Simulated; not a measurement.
Runs of the program on BaTe. The structure is cubic, space group Fm-3m (No. 225). Conventional cell: a = 6.820 Å, b = 6.820 Å, c = 6.820 Å, α = 90.00°, β = 90.00°, γ = 90.00°. Ba (site symmetry m-3m) is surrounded by 6 Te at 3.41 Å. Around Te (site symmetry m-3m) lie 6 Ba at 3.41 Å.

```csv
task,level,potentials or basis,cell,k mesh,cutoff (eV),basis error allowed,gap on the mesh (eV),pressure (GPa)
single point,PBE0,all-electron PAW datasets made for the crystal,as given,6 × 6 × 6,270,-,(c),3.6
band structure,LDA,"all-electron LAPW, scalar-relativistic",as given,7 × 7 × 7,136,0.001 eV/atom,(b),0.8
band structure,r2SCAN,"all-electron LAPW, scalar-relativistic",as given,7 × 7 × 7,136,0.001 eV/atom,1.83,4.1
single point,HSE06,all-electron PAW datasets made for the crystal,as given,6 × 6 × 6,270,-,(a),3.6
band structure,PBEsol,"all-electron LAPW, scalar-relativistic",as given,7 × 7 × 7,136,0.001 eV/atom,1.39,1.9
single point,PBE,"all-electron LAPW, scalar-relativistic","atoms moved at random, drawn with an rms of 0.05 Å",7 × 7 × 7,144,0.001 eV/atom,1.49,3.9
single point,PBE,all-electron PAW datasets made for the crystal,as given,6 × 6 × 6,240,-,1.43,3.8
single point,PBE,"all-electron LAPW, scalar-relativistic",as given,7 × 7 × 7,136,0.001 eV/atom,1.48,3.8
```

Alike in all rows: no spin polarisation; smearing fermi-dirac 0.05 eV.

Q: Estimate the missing entries.

A: (a) 2.10; (b) 1.36; (c) 2.74.

Caveats: spin-orbit coupling is left out, which moves the levels of the heavy elements; an odd mesh through Γ misses points on the zone boundary, where band edges often lie (some runs).

A k mesh can miss the band edges, and the runs leave out spin-orbit coupling on Ba, Te.

The runs don't all hold the same shells in valence.

Wall-clock times with 2 atoms in the input: PBE single point (3 runs), 2.1 to 22 s each; PBEsol band structure, 13 s; LDA band structure, 19 s; r2SCAN band structure, 22 s; PBE0 single point, 5.4 min; HSE06 single point, 5.4 min. They ran on one thread of AMD EPYC 7R43 (Zen 3) or AMD EPYC 9R45 (Zen 5). Launch command: `dft run input.yaml --threads 1 --pin off --max-ram 3072MiB --backend cpu --events-out ev --progress --plain --runs-dir out`. Each time covers all that its run computed. The hosts were shared, and the program was a development build.
